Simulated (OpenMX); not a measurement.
Crystal: SiOs.

```
Os Si
1.0
     2.93779    0.00000    0.00000
     0.00000    2.93779    0.00000
     0.00000    0.00000    2.93779
Os Si
1 1
Direct
  0.00000 0.00000 0.00000
  0.50000 0.50000 0.50000
```

The cell comes from a database or a generator and needn't be the stable form of this composition.

```yaml
Program: OpenMX 3.8.5
Task: single point
Functional: PBE
Potentials_or_basis: OpenMX 2013 PBE set, Os7.0-s3p2d2f1, Si7.0-s2p2d1, grid cutoff 400 Ry
k_mesh: 9 × 9 × 9
Occupations: fermi-dirac, width 0.05 eV
Spin: no spin polarisation
```

On this cell: pressure 8.7 GPa; largest force zero by symmetry; band gap on the k mesh none (metal or under the smearing width).

The same run follows on a disturbed copy (atoms moved at random, drawn with an rms of 0.05 Å):

```
Os Si
1.0
     2.93779    0.00000    0.00000
     0.00000    2.93779    0.00000
     0.00000    0.00000    2.93779
Os Si
1 1
Direct
  0.00350 0.98813 0.02408
  0.50439 0.48734 0.49858
```

Q: What does the disturbed cell give?

A: The energy (extrapolated to zero smearing) moves by +8.9 meV/atom; pressure 9.3 GPa; largest force 0.478 eV/Å; band gap on the k mesh none (metal or under the smearing width).

Forces in eV/Å, atoms in the order of the input:
```
Os   0.016 -0.014 -0.476
Si  -0.017  0.015  0.477
```

Caveats: the basis of atomic orbitals isn't converged, which shifts pressures, moduli and gaps.

Timing: of two timed runs behind this (PBE single point; inputs of 2 atoms), the shorter needed 2.1 min of wall time and the longer 2.2 min, on one thread of Arm Neoverse V2. Launch command: `openmx SiOs.dat -nt 1 > SiOs.std`. The hosts were shared with other jobs.
